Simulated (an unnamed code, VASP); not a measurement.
# GaSb: VASP beside the unnamed code, part 2 of 2

One calculation is typed for both programs; each brings its own data sets. How far apart do they land? The cell is taken from a series of runs on this material, whose earlier steps may have relaxed, scaled, displaced or heated it; both programs get it as it stands.

VASP 6.6.1 and the unnamed code.

So far: The starting structure; VASP: zone-centre phonons, LDA.

## (2) VASP: zone-centre phonons, LDA (continued)

Level of this step: LDA; plane waves and PAW (Ga_d, Sb) (VASP).

Numbers of over 12 decimals in the logs are rounded to 6 here.

OUTCAR, selected parts (step 2):

```text
ion  position               nearest neighbor table
   1  0.000  0.000  0.000-   2 2.61   2 2.61   2 2.61   2 2.61
   2  0.750  0.750  0.750-   1 2.61   1 2.61   1 2.61   1 2.61

  LATTYP: Found a body centered tetragonal cell.
 ALAT       =     4.3353864621
 C/A-ratio  =     1.3394781210

 Subroutine GETGRP returns: Found  2 space group operations
 (whereof  2 operations were pure point group operations)

The static configuration has the point symmetry C_1h.

   k-points           NKPTS =   1728   k-points in BZ     NKDIM =   1728   number of bands    NBANDS=     15

   dimension x,y,z NGX =    32 NGY =   32 NGZ =   32
   dimension x,y,z NGXF=    64 NGYF=   64 NGZF=   64

   ENCUT  =  500.0 eV  36.75 Ry    6.06 a.u.   7.70  7.70  7.90*2*pi/ulx,y,z

   NELECT =      18.0000    total number of electrons

 k-points in reciprocal lattice and weights: Points of the shifted mesh
   0.04166667  0.04166667  0.04166667       0.001
   0.04166667  0.04166667  0.12500000       0.001
   0.04166667  0.04166667  0.20833333       0.001
   0.04166667  0.04166667  0.29166667       0.001
   0.04166667  0.04166667  0.37500000       0.001
   0.04166667  0.04166667  0.45833333       0.001
   0.04166667  0.04166667  0.54166667       0.001
   0.04166667  0.04166667  0.62500000       0.001
   0.04166667  0.04166667  0.70833333       0.001
[...]
0.95833333  0.95833333  0.87500000       0.001
   0.95833333  0.95833333  0.95833333       0.001

 average (electrostatic) potential at core
       1 -66.4691       2 -88.2151

  Total        0.0660237      0.0660237      0.8400023     -0.0011583     -0.0021112     -0.0021112
  in kB        1.9383027      1.9383027     24.6605068     -0.0340062     -0.0619805     -0.0619800
  external PRESSURE =       9.5123707 kB  Pullay stress =       0.0000000 kB

  energy-cutoff  :      500.00
  volume of cell :       54.57
      direct lattice vectors                 reciprocal lattice vectors
     0.000000000  3.065581166  2.903577656    -0.163101211  0.163101211  0.172201353
     3.065581166  0.000000000  2.903577656     0.163101211 -0.163101211  0.172201353
     3.065581166  3.065581166  0.000000000     0.163101211  0.163101211 -0.172201353

 POSITION                                       TOTAL-FORCE (eV/Angst)
 -----------------------------------------------------------------------------------
      0.00010      0.00010      0.00005        -0.000147     -0.000147     -0.000046
      4.59827      4.59827      4.35532         0.000147      0.000147      0.000046
 -----------------------------------------------------------------------------------
    total drift:                                0.000001      0.000001     -0.000001

 Eigenvectors and eigenvalues of the dynamical matrix
 ----------------------------------------------------

   1 f  =    6.948759 THz    43.660339 2PiTHz  231.785645 cm-1    28.737744 meV
             X         Y         Z           dx          dy          dz
      0.000098  0.000098  0.000046    -0.563791   -0.563791    0.003398
      4.598274  4.598274  4.355320     0.426768    0.426768   -0.002571

   2 f  =    6.946927 THz    43.648830 2PiTHz  231.724546 cm-1    28.730169 meV
             X         Y         Z           dx          dy          dz
      0.000098  0.000098  0.000046     0.563795   -0.563795    0.000000
      4.598274  4.598274  4.355320    -0.426773    0.426773   -0.000000

   3 f  =    6.852449 THz    43.055210 2PiTHz  228.573111 cm-1    28.339441 meV
             X         Y         Z           dx          dy          dz
      0.000098  0.000098  0.000046    -0.002402   -0.002402   -0.797386
      4.598274  4.598274  4.355320     0.001819    0.001819    0.603455

   4 f/i=    0.000175 THz     0.001101 2PiTHz    0.005844 cm-1     0.000725 meV
             X         Y         Z           dx          dy          dz
      0.000098  0.000098  0.000046     0.001667    0.001667   -0.603456
      4.598274  4.598274  4.355320     0.002203    0.002203   -0.797387

   5 f/i=    0.000924 THz     0.005808 2PiTHz    0.030834 cm-1     0.003823 meV
             X         Y         Z           dx          dy          dz
      0.000098  0.000098  0.000046     0.426768    0.426768    0.002358
      4.598274  4.598274  4.355320     0.563792    0.563792    0.003115

   6 f/i=    0.000943 THz     0.005923 2PiTHz    0.031444 cm-1     0.003899 meV
             X         Y         Z           dx          dy          dz
      0.000098  0.000098  0.000046     0.426773   -0.426773    0.000000
      4.598274  4.598274  4.355320     0.563795   -0.563795    0.000000

 ELASTIC MODULI CONTR FROM IONIC RELAXATION (kBar)
 Direction    XX          YY          ZZ          XY          YZ          ZX
 --------------------------------------------------------------------------------
 XX          -0.0031     -0.0019     -0.0016      0.0860      0.7996      0.2072
 YY          -0.0019     -0.0031     -0.0016     -0.0051      0.3369      0.7615
 ZZ          -0.0016     -0.0016     -0.0016      0.3848      0.3214      0.3336
 XY           0.0860     -0.0051      0.3848   -249.5031      3.6319     -0.8353
 YZ           0.7996      0.3369      0.3214      3.6319   -222.9083      2.3599
 ZX           0.2072      0.7615      0.3336     -0.8353      2.3599   -224.7830
 --------------------------------------------------------------------------------
```

## (3) the unnamed code: zone-centre phonons, LDA

The unnamed code runs on its PAW soft_1 files.

The same cell, functional (in two slightly different forms), mesh and smearing now go to the unnamed code, which takes its cutoff from its data sets.

Input file input.yaml:

```yaml
crystal:
  lattice:
    - [0.0, 3.0655811664, 2.9035776561]
    - [3.0655811664, 0.0, 2.9035776561]
    - [3.0655811664, 3.0655811664, 0.0]
  atoms:
    - { symbol: Ga, position: [7.9449e-06, 7.9449e-06, 2.39809e-05] }
    - { symbol: Sb, position: [0.7499920551, 0.7499920551, 0.7499760191] }
kpoints:
  mp_grid: { grid: [12, 12, 12], shift: [0.5, 0.5, 0.5] }
hamiltonian:
  xc: lda
  pseudopotentials: { kind: paw, paw: { folder: soft_1 }, xc_functional: pbe }
scf:
  occupations: { method: gaussian, width: 0.015 }
output:
  eigenvalues: true
phonons:
  method: dfpt
```

Started as:

```bash
$ dft run input.yaml --threads 4 --pin off --max-ram 10240MiB --backend cpu --events-out ev --progress --plain --runs-dir out
```

The program printed:

```text
Engine: dft, x86_64-unknown-linux-gnu
Pseudopotentials: kind: paw
Pseudopotential: Ga, paw, valence charge 13, recommended cutoff 420 eV (normal), soft_1/Ga.paw
Pseudopotential: Sb, paw, valence charge 15, recommended cutoff 420 eV (normal), soft_1/Sb.paw
Functional definition: SPW92
  exchange = slater_x
  correlation = pw_c
Crystal: 2 atoms, lattice volume = 54.574 Å³
Basis set: ecut = 420 eV, 1081 PW (Γ), exchange–correlation on 60×60×60 points (8 copies of the dense FFT grid, shifted against one another)
Bands: 18, of which v1, the nominal top of the filled ones, is band 14 counted from 1 (13 counted from 0)
Symmetry: 2 space group operations
k-points: 864 of 1728 (irreducible under 1 space group operation, time reversal used)
Non-local potential: Ga, projectors of the file, l = 0: 2, l = 1: 2, l = 2: 3, l = 3: 1
Non-local potential: Sb, projectors of the file, l = 0: 2, l = 1: 2, l = 2: 2, l = 3: 1
PAW form: soft (Blöchl's): semilocal exchange-correlation on the pseudo side does not see the compensation charge
PAW frozen core: Ga, regenerated for the run's functional, and the local potential with it (the file was generated under x = pbe(κ = 0.804, μ = 0.219515), c = pbe(β = 0.066725))
PAW frozen core: Sb, regenerated for the run's functional, and the local potential with it (the file was generated under x = pbe(κ = 0.804, μ = 0.219515), c = pbe(β = 0.066725))
PAW one-centre angular grid: Ga, 590 points (default); XC on 64 Gauss nodes
PAW one-centre angular grid: Sb, 590 points (default); XC on 64 Gauss nodes
Initial density: superposition of atomic densities (chi_scale 0.1, normalization cell, long waves kept (reshape's long-wave potential 0.00 eV rms))
Initial wavefunctions: pseudopotential atomic-orbital guess
Functional: x = slater, c = lda
SCF iter   1: F=—  HF=-10043.236827 eV  |F-HF|=—  |Δ(HF+E_count)|=         —  Δρ=3.18e-2  dr2=4.59e-1  ethr=3.10e-3  ⟨swp⟩=5.8  Hψ=82781  notcnv=0
preconditioner: auto → none  [insulator: Δε(μ)=0.327 eV  Ē_g=15.013 eV  σ=0.015 eV  W_gap=1.00  n_scr=14 (ndim 8)  ℏωp=21.3 eV  f_vac=0.003  D(μ)=0.00/eV (n_scr^D=0)  ε∞_Penn≈3.0]
SCF iter   2: F=—  HF=-10043.119969 eV  |F-HF|=—  |Δ(HF+E_count)|=   1.17e-1  Δρ=1.41e-2  dr2=6.92e-2  ethr=1.64e-3  ⟨swp⟩=2.0  Hψ=25951  notcnv=0
SCF iter   3: F=—  HF=-10043.111856 eV  |F-HF|=—  |Δ(HF+E_count)|=   8.11e-3  Δρ=5.09e-3  dr2=1.26e-2  ethr=2.47e-4  ⟨swp⟩=3.0  Hψ=28863  notcnv=0
SCF iter   4: F=—  HF=-10043.106502 eV  |F-HF|=—  |Δ(HF+E_count)|=   5.35e-3  Δρ=9.42e-4  dr2=2.68e-4  ethr=4.51e-5  ⟨swp⟩=3.0  Hψ=30185  notcnv=0
SCF iter   5: F=—  HF=-10043.106427 eV  |F-HF|=—  |Δ(HF+E_count)|=   7.42e-5  Δρ=4.51e-4  dr2=3.56e-5  ethr=9.59e-7  ⟨swp⟩=2.0  Hψ=26763  notcnv=0
SCF iter   6: F=—  HF=-10043.106425 eV  |F-HF|=—  |Δ(HF+E_count)|=   1.97e-6  Δρ=2.06e-5  dr2=1.60e-7  ethr=1.27e-7  ⟨swp⟩=2.0  Hψ=24227  notcnv=0
SCF iter   7: F=—  HF=-10043.106425 eV  |F-HF|=—  |Δ(HF+E_count)|=   2.08e-7  Δρ=4.80e-6  dr2=7.81e-9  ethr=5.71e-10  ⟨swp⟩=2.0  Hψ=27649  notcnv=0
SCF iter   8: F=—  HF=-10043.106425 eV  |F-HF|=—  |Δ(HF+E_count)|=   1.95e-9  Δρ=1.10e-6  dr2=3.87e-10  ethr=2.79e-11  ⟨swp⟩=2.1  Hψ=24598  notcnv=0
SCF iter   9: F=-10043.106425 eV  HF=-10043.106425 eV  |F-HF|=0.00e0  |Δ(HF+E_count)|=  2.35e-10  Δρ=9.22e-8  dr2=2.07e-12  ethr=1.00e-12  ⟨swp⟩=5.0  Hψ=86296  notcnv=0
SCF 1 converged in 9 iterations: F = -10043.106425 eV  dr2 = 2.07e-12
  greatest PAW one-centre occupation: 0.996 electrons in one spin orbital (limit 2), on the Sb atom at site 1 (counted from 0), in its partial waves of l = 2
DFPT response loops at Γ: preconditioner auto → none (the input reference at scf.mixing.eps_inf says where Resta's filter doesn't serve); β = 0.50; Broyden in place of MSR1
SCF converged after 9 iterations
Free energy (F): -10043.106425 eV
Harris-Foulkes:  -10043.106425 eV  (|F-HF|=0.00e0)
Internal energy: -10043.106425 eV  (E = F + TS)
E sigma→0 (E₀):  -10043.106425 eV
Fermi energy:    8.353489 eV
--- Per-component energies (eV) ---
  E_band       = -252.338679
  E_kinetic    = 278.168532
  E_local      = -3321.815385  (includes V_loc(G=0)·N_el)
  E_nonlocal   = 303.115257
  E_hartree    = 1703.652685
  E_xc         = -161.739038
  E_vxc        = -147.896556  (∫ρ·V_xc dr)
  E_paw        = -6311.633330  (= ΣΔE_a)
  E_vpaw       = -771.215735  (= ΣTr[D̂ρ^β])
  E_aug_tail   = -0.000106  (compensation charges beyond the density's cutoff)
  E_ewald      = -2535.142331
  E_core_change = 2.287292  (= ΣΔE_core)
  E_smearing   = -0.000000  (= −TS)
  E_closure    = 0.000000  (closes the sum)
  Σ components = -10043.106425   (vs F -10043.106425, Δ=0.00e0)
--- Band table (eV; the first three rows and the last of 864) ---
  k-point 0: bands = [... 10 lower, -3.7133, 7.5239, 7.9978, 8.2093, 8.7795, 10.8460, 11.0206, 11.0433]
  k-point 1: bands = [... 10 lower, -3.6157, 6.4597, 7.8832, 7.9204, 9.2984, 11.1140, 11.2304, 11.3883]
  k-point 2: bands = [... 10 lower, -3.3727, 5.0916, 7.4905, 7.6263, 9.3072, 11.4333, 11.7079, 12.3675]
  k-point 863: bands = [... 10 lower, -1.9861, 1.5192, 6.5445, 7.0412, 8.7016, 11.7178, 12.1354, 14.5929]
--- Phonons (Γ-DFPT): 4 representative perturbations + reference, on 864 of 1728 k-points (Σ response iterations 12) ---
  k mesh reduced under 1 symmetry operation, with k and −k counted as one. Each operation leaves every solved perturbation unchanged. A smaller set is not used because it would not reduce the number of displacements times k-points to solve
  ASR residual: 1.562e-4 → 0.000e0 eV/Å²; symmetrization residual: 1.496e-5 eV/Å²
  ASR residual per site (eV/Å²): 1.56e-4 9.08e-6
  Γ frequencies (cm⁻¹): 0.00 0.00 0.00 226.83 229.85 229.93
  non-analytic LO–TO correction: not included (Born effective charges unavailable; polar crystals: no LO–TO splitting at Γ)
```

It took 82 s on 4 threads of Intel Xeon Platinum 8375C at 2.90GHz (Ice Lake), shared host; peak memory 2.6 GiB.

## (4) Comparison

Known differences besides the potentials themselves: the data sets hold 28 valence electrons in the unnamed code (on its PAW soft_1 files) and 18 in VASP; the cutoff is 420 eV in the unnamed code and 500 eV in VASP; VASP's log shows a relativistic correction to its local exchange, the unnamed code's none. Total energies have different zeros and are not compared.

Compared:

```
                  quantity  unnamed  VASP  difference
     optical mode 1 (cm⁻¹)   226.8  228.6     -0.76 %
optical mode 2 to 3 (cm⁻¹)   229.8  231.7     -0.81 %
```

Modes are paired by rising frequency, not by their patterns, so a pair may set unlike modes beside each other; they are those without the splitting of longitudinal modes.

## (5) Summary of results

| Property | Result |
| --- | --- |
| r.m.s. difference of the optical zone-centre modes, each program's sorted by frequency (zone-centre phonons, LDA) | 1.8 cm⁻¹ |
| difference in optical mode 2 to 3 (zone-centre phonons, LDA) | -0.8 % |

In words: The r.m.s. difference of the optical zone-centre modes, each program's sorted by frequency is 1.8 cm⁻¹ (zone-centre phonons, LDA). The data sets hold unlike numbers of valence electrons (28 in the unnamed code and 18 in VASP), so part of the differences may come from the potentials. Among the rows given in per cent, the largest difference of the zone-centre phonons, LDA pair is in optical mode 2 to 3, -0.8 %. How closely two codes agree says nothing of how well the functional describes the real material.

[Lines on the potential files, build, host, timing and source positions are cut from VASP's logs without a mark.]

[Logs are printed without paths, hosts, clocks, repeated set-up lines and the standing remarks that a program may print on its own settings, such as how far it seeks lower states.]

[Hosts, paths, dates, database ids (printed as entryN), source tags and the programs' standing remarks are cut or masked in the printed files.]

[VASP runs that did not converge can be left out without a line of their own.]
